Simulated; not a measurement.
Input deck for the program, then the block of the output on the nuclei.

The start is a computed structure from the Materials Project (it need not be an observed phase).

```yaml
crystal:
  lattice:
    - [4.836321, 0.0, 0.0]
    - [0.0, 4.844351, 0.0]
    - [0.0, 0.0, 5.792685]
  atoms:
    - { symbol: Be, position: [0.575251, 0.171753, 0.874816] }
    - { symbol: Be, position: [0.075251, 0.328247, 0.125184] }
    - { symbol: Be, position: [0.924749, 0.828247, 0.374816] }
    - { symbol: Be, position: [0.424749, 0.671753, 0.625184] }
    - { symbol: H, position: [0.497455, 0.413257, 0.202594] }
    - { symbol: H, position: [0.997455, 0.086743, 0.797406] }
    - { symbol: H, position: [0.002545, 0.586743, 0.702594] }
    - { symbol: H, position: [0.502545, 0.913257, 0.297406] }
    - { symbol: H, position: [0.692827, 0.754308, 0.940755] }
    - { symbol: H, position: [0.192827, 0.745692, 0.059245] }
    - { symbol: H, position: [0.807173, 0.245692, 0.440755] }
    - { symbol: H, position: [0.307173, 0.254308, 0.559245] }
    - { symbol: O, position: [0.410473, 0.266125, 0.110034] }
    - { symbol: O, position: [0.910473, 0.233875, 0.889966] }
    - { symbol: O, position: [0.089527, 0.733875, 0.610034] }
    - { symbol: O, position: [0.589527, 0.766125, 0.389966] }
    - { symbol: O, position: [0.53446, 0.833425, 0.856761] }
    - { symbol: O, position: [0.03446, 0.666575, 0.143239] }
    - { symbol: O, position: [0.96554, 0.166575, 0.356761] }
    - { symbol: O, position: [0.46554, 0.333425, 0.643239] }
kpoints:
  mp_grid: { grid: [4, 4, 4] }
scf:
  occupations: { method: fermi_dirac, width: 0.02 }
hamiltonian:
  xc: pbe
  pseudopotentials: { kind: paw }
output:
  forces: true
  stress: true
  populations: true
  efg:
    quadrupole_moments_barn: { Be: 0.05288, H: 0.00285783, O: -0.02558 }
    contact_densities: true
relax:
  f_tol: 0.02
  max_steps: 60
```

```sh
dft run input.yaml --threads 1 --pin off --max-ram 2560MiB --backend cpu --events-out ev --progress --plain --runs-dir out
```

The run relaxes the ions first, and the block belongs to the relaxed positions.

Of the output, the block on the nuclei alone is shown; the set-up, the SCF iterations, energies, forces and stress are cut. One atom of each set with nearly equal values is shown.

```
--- PAW observables at the nuclei: V_zz in 10²¹ V/m², potentials from the cell's mean, atoms counted from 1 ---
  atom   1  Be V_zz =    +0.089666   η = 0.0244   by run symmetry: allowed   C_q = +0.1147 MHz
            electrostatic potential = -239.819565 V   contact ρ = 238.575557 e/Å³
  atom   5  H  V_zz =    +3.741492   η = 0.0611   by run symmetry: allowed   C_q = +0.2585 MHz
            electrostatic potential = -36.136395 V   contact ρ = 2.963032 e/Å³
  atom  13  O  V_zz =   +11.467669   η = 0.5742   by run symmetry: allowed   C_q = -7.0930 MHz
            electrostatic potential = -618.261339 V   contact ρ = 2153.943974 e/Å³
  atom  17  O  V_zz =   +11.459596   η = 0.5775   by run symmetry: allowed   C_q = -7.0880 MHz
            electrostatic potential = -618.258568 V   contact ρ = 2153.943622 e/Å³
```

The relaxation (5 steps) took 65 s of wall time (66 s of CPU time) and 0.46 GiB at its peak, on 1 thread of Arm Neoverse V2 (aarch64; 8 cores open to the job, memory cap 2.5 GiB, no GPU), a shared host with a load of 0.8 a core.
